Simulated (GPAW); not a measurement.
# BeSe (F-43m) in GPAW: equation of state

Aim: energy against volume of BeSe in PBE, for its equilibrium volume and stiffness.

All numbers are computed with GPAW 26.7.0; they aren't measurements. Logs are shortened: lines on timing, memory, paths and dates and some standing lists are left out, and cuts for length are marked. The log counts tension as positive stress, the text compression.

### Step 1. The crystal as given

The structure is cubic, space group F-43m (No. 216). The conventional cell has a = 5.070 Å, b = 5.070 Å, c = 5.070 Å, α = 90.00°, β = 90.00°, γ = 90.00°. Around Se (site symmetry -43m) lie 4 Be at 2.20 Å. Around Be (site symmetry -43m) lie 4 Se at 2.20 Å.

### Step 2. Equation of state, PBE

File run.py:

```python
from ase import Atoms
from ase.eos import EquationOfState
from ase.io import Trajectory
from ase.units import GPa
from gpaw import GPAW, PW

atoms = Atoms(['Se', 'Be'],
              cell=[[0.0, 2.535, 2.535],
                    [2.535, 0.0, 2.535],
                    [2.535, 2.535, 0.0]],
              scaled_positions=[[0.75, 0.75, 0.75],
                                [0.0, 0.0, 0.0]],
              pbc=True)

traj = Trajectory('eos.traj', 'w')
volumes, energies = [], []
for x in [0.94, 0.96, 0.98, 1.0, 1.02, 1.04, 1.06]:
    a = atoms.copy()
    a.set_cell(atoms.cell * x**(1 / 3), scale_atoms=True)
    calc = GPAW(mode=PW(800),
                xc='PBE',
                kpts={'size': (9, 9, 9), 'gamma': True},
                occupations={'name': 'fermi-dirac', 'width': 0.05},
                nbands=11,
                convergence={'density': 1e-05, 'energy': 1e-05},
                maxiter=150,
                txt=f'eos-{x:.2f}.txt')
    a.calc = calc
    energies.append(a.get_potential_energy(force_consistent=True))
    volumes.append(a.get_volume())
    p = -a.get_stress()[:3].mean() / GPa
    calc.write(f'eos-{x:.2f}.gpw')
    traj.write(a)
    print(f'{x:.2f} {volumes[-1]:10.4f} A^3 {energies[-1]:14.6f} eV {p:9.3f} GPa', flush=True)

v0, e0, B = EquationOfState(volumes, energies, eos='birchmurnaghan').fit()
print(f'V0 = {v0:.4f} A^3, E0 = {e0:.6f} eV, B0 = {B / GPa:.2f} GPa')
```

Potentials or basis: GPAW PAW data sets (gpaw-data 1.2.1), pw.

Launch:

```
> OMP_NUM_THREADS=1 python run.py
```

Output:

```text
__  _  _
 | _ |_)|_||  |
 |__||  | ||/\| - 26.7.0

Input parameters:
  mode=PW(ecut=800.0),
  convergence={'density': 1e-05, 'energy': 1e-05},
  kpts=MonkhorstPack(size=(9, 9, 9), gamma=True),
  maxiter=150,
  nbands=11,
  occupations=Occupations(name='fermi-dirac', width=0.05),
  xc=XC(name='PBE')

Diagonalizing LCAO Hamiltonian
Converting LCAO to pw mode

                   Se

       Be

Atoms  # Å, Bohr magnetons
|   | symbol |        x |        y |        z |    initial magnetic moments |
|---|--------|----------|----------|----------|-----------------------------|
| 0 |     Se | 3.724876 | 3.724876 | 3.724876 | ( 0.0000,  0.0000,  0.0000) |
| 1 |     Be | 0.000000 | 0.000000 | 0.000000 | ( 0.0000,  0.0000,  0.0000) |

Unit cell  # Å
| periodic |        x |        y |        z |  lengths |    angles |
|----------|----------|----------|----------|----------|-----------|
|      yes | 0.000000 | 2.483251 | 2.483251 | 3.511847 | 60.000000 |
|      yes | 2.483251 | 0.000000 | 2.483251 | 3.511847 | 60.000000 |
|      yes | 2.483251 | 2.483251 | 0.000000 | 3.511847 | 60.000000 |

Number of symmetries: 24
Symmetry operations  # r_c * U_cc + t_c -> r_c
|    | kind |            matrix            |
|----|------|------------------------------|
|  0 |  E   |  1, 0, 0,  0, 1, 0,  0, 0, 1 |
|  1 |  σ   |  1, 0, 0,  0, 0, 1,  0, 1, 0 |
|  2 |  σ   |  1, 0,-1,  0, 1,-1,  0, 0,-1 |
|  3 |  C3  |  1, 0,-1,  0, 0,-1,  0, 1,-1 |
|  4 |  C3  |  1,-1, 0,  0,-1, 1,  0,-1, 0 |
|  5 |  σ   |  1,-1, 0,  0,-1, 0,  0,-1, 1 |
|  6 |  σ   |  0, 1, 0,  1, 0, 0,  0, 0, 1 |
|  7 |  C3  |  0, 1, 0,  0, 0, 1,  1, 0, 0 |
|  8 |  C2  |  0, 1,-1,  1, 0,-1,  0, 0,-1 |
|  9 |  S4  |  0, 1,-1,  0, 0,-1,  1, 0,-1 |
| 10 |  C3  |  0, 0, 1,  1, 0, 0,  0, 1, 0 |
| 11 |  σ   |  0, 0, 1,  0, 1, 0,  1, 0, 0 |
| 12 |  S4  |  0, 0,-1,  1, 0,-1,  0, 1,-1 |
| 13 |  C3  |  0, 0,-1,  0, 1,-1,  1, 0,-1 |
| 14 |  S4  |  0,-1, 1,  1,-1, 0,  0,-1, 0 |
| 15 |  C2  |  0,-1, 1,  0,-1, 0,  1,-1, 0 |
| 16 |  C3  |  0,-1, 0,  1,-1, 0,  0,-1, 1 |
| 17 |  S4  |  0,-1, 0,  0,-1, 1,  1,-1, 0 |
| 18 |  S4  | -1, 1, 0, -1, 0, 1, -1, 0, 0 |
| 19 |  C3  | -1, 1, 0, -1, 0, 0, -1, 0, 1 |
| 20 |  C3  | -1, 0, 1, -1, 1, 0, -1, 0, 0 |
| 21 |  S4  | -1, 0, 1, -1, 0, 0, -1, 1, 0 |
| 22 |  σ   | -1, 0, 0, -1, 1, 0, -1, 0, 1 |
| 23 |  C2  | -1, 0, 0, -1, 0, 1, -1, 1, 0 |

BZ-sampling:
  Number of BZ points: 729
  Number of IBZ points: 35

  Monkhorst-Pack size: [9, 9, 9]
  Monkhorst-Pack shift: [0, 0, 0]

K-points  # in reciprocal-cell coordinates
|     |                                coordinates |     weight |
|-----|--------------------------------------------|------------|
|   0 | (  0.00000000,   0.00000000,   0.00000000) | 0.00137174 |
|   1 | (  0.11111111,   0.11111111,   0.00000000) | 0.00823045 |
|   2 | (  0.11111111,   0.11111111,   0.11111111) | 0.01097394 |
|   3 | (  0.22222222,   0.11111111,   0.11111111) | 0.01646091 |
|   4 | (  0.22222222,   0.22222222,   0.00000000) | 0.00823045 |
|   5 | (  0.22222222,   0.22222222,   0.11111111) | 0.03292181 |
|   6 | (  0.22222222,   0.22222222,   0.22222222) | 0.01097394 |
|   7 | (  0.33333333,   0.22222222,   0.11111111) | 0.03292181 |
|   8 | (  0.33333333,   0.22222222,   0.22222222) | 0.03292181 |
|   9 | (  0.33333333,   0.33333333,  -0.33333333) | 0.01646091 |
| ... |                                            |            |
|  34 | (  0.44444444,   0.44444444,   0.44444444) | 0.01097394 |

Plane wave coefficients: 1592
Cutoff: 800.0 eV

Spin-components: 1 (collinear spins)
Bands:           11
Projectors:      8
Spin-degeneracy: 2
Datatype:        complex128

Parallelization:
  kpt:    1
  domain: 1
  band:   1

Density:
  Valence electrons: 8.0
  Components: 1
  Grid points: [24 24 24]
  Charge: 0.0  # |e|

Potential:
  Grid points: [24 24 24]

species:
  Se:
    name:    Selenium
    Z:       34.0
    valence: 6
    core:    28
    charge:  0.0  # [|e|]
    compensation charges:
      type: gauss
      rc: 0.27  # [Å]
      lmax: 2
    cutoffs:
      filter: 1.77  # [Å]
      core: 2.67  # [Å]
    projectors
    | kind |    occ | energy [eV] | rcut [Å] |
    |------|--------|-------------|----------|
    |   4s |  2.000 |     -17.277 |    0.847 |
    |   4p |  4.000 |      -6.512 |    1.005 |
    |    s |        |       9.935 |    0.847 |
    |    p |        |      20.699 |    1.005 |
    |    d |        |       0.000 |    0.847 |

    Using partial waves for Se as LCAO basis

  Be:
    name:    Beryllium
    Z:       4.0
    valence: 2
    core:    2
    charge:  0.0  # [|e|]
    compensation charges:
      type: gauss
      rc: 0.25  # [Å]
      lmax: 2
    cutoffs:
      filter: 1.42  # [Å]
      core: 1.77  # [Å]
    projectors
    | kind |    occ | energy [eV] | rcut [Å] |
    |------|--------|-------------|----------|
    |   2s |  2.000 |      -5.610 |    0.794 |
    |   2p |  0.000 |      -2.018 |    0.794 |
    |    s |        |      21.602 |    0.794 |

    Using partial waves for Be as LCAO basis

Reference energy: -66501.717104  # eV

eigensolver:
  PPCG
  Converge bands: occupied
  niter=2

density mixing:
  MSR1-Mixer
  Pratt-step length: 0.05
  Maximum mixing coefficient: 0.75
  Old densities: 10
  SVD Regularization: 0.005
  Good broyden scale: 1.0
  Trust region scale: 1.0
  Backstep threshold: 4.0
  History deletion threshold: 6.0
  Fourier metric: weight=20.0, sigma=0.015

occupation numbers:
  Fermi-Dirac:
    width: 0.0500  # eV

poisson solver:
  ecut: 6400.0  # eV

xc functional:
  name: PBE with 2 nearest neighbor stencil

convergence criteria:
[... 6 lines left out ...]
|iter     | |      energy | eigst |  dens |
|---------|-|-------------|-------|-------|
|iter:   1| |   -8.782485 | -0.21 |       |
|iter:   2| |   -8.763660 | -2.45 | -0.93 |
|iter:   3| |   -8.638046 | -2.17 | -0.96 |
|iter:   4| |   -8.637652 | -3.03 | -1.56 |
|iter:   5| |   -8.637938 | -4.68 | -2.20 |
|iter:   6| |   -8.637940 | -6.18 | -3.18 |
|iter:   7| |   -8.637941c| -7.65c| -4.04 |
|iter:   8| |   -8.637941c| -8.60c| -4.44 |
|iter:   9| |   -8.637941c| -9.27c| -5.53c|

Converged in 9 steps
Energy contributions relative to reference atoms: (reference = -66501.717104)

Energy contributions:
  Kinetic:          22.481336
  Coulomb:         -19.431090
  Zero:             -0.077924
  External:          0.000000
  Xc:              -11.610263
  Entropy:          -0.000000
  Spinorbit:         0.000000
  ----------------------------
  Free energy:      -8.637941
  Extrapolated:     -8.637941

dipole moment: (-1.060025, -1.060025, -1.060025)  # |e|*Ang

Fermi level: 7.373
Eigenvalues  # (at kpt = [0.000, 0.000, 0.000])
| band index |      eig [eV] | occ [0-2] |
|------------|---------------|-----------|
|          0 |        -8.399 |     2.000 |
|          1 |         6.138 |     2.000 |
|          2 |         6.138 |     2.000 |
|          3 |         6.138 |     2.000 |
|          4 |        11.118 |     0.000 |
|          5 |        11.118 |     0.000 |
|          6 |        11.118 |     0.000 |
|          7 |        11.324 |     0.000 |
|          8 |        18.791 |     0.000 |
|          9 |        19.040 |     0.000 |
|         10 |        19.040 |     0.000 |

Gap: 2.460 eV
Transition (v -> c):
  (s=0, k=0, n=3, [0.00, 0.00, 0.00]) -> (s=0, k=30, n=4, [0.44, 0.44, 0.00])
Direct/indirect transitions are different
Direct gap: 4.981 eV
Transition at: (s=0, k=0, n=3, [0.00, 0.00, 0.00])

Stress tensor  # eV/Ang^3
|         x |         y |         z |
|-----------|-----------|-----------|
| -0.079317 | -0.000000 | -0.000000 |
| -0.000000 | -0.079317 |  0.000000 |
| -0.000000 |  0.000000 | -0.079317 |

# Writing to eos-0.94.gpw (mode='')
```

Run time: 70 s. Hardware: 1 thread of Arm Neoverse V2, shared host; peak memory 0.2 GiB.

Results:

```yaml
Equilibrium_volume: "17.45 Å³/atom (rough: see the caveat)"
Bulk_modulus: 75 GPa (rough)
```

Energy against volume, from the lowest point:
```tsv
volume (Å³/atom)	energy (meV/atom)
15.313	75.91
15.639	52.60
15.965	34.08
16.290	19.94
16.616	9.77
16.942	3.23
17.268	0.00
```

Caveat: the minimum lies near or beyond the end of the volumes run.
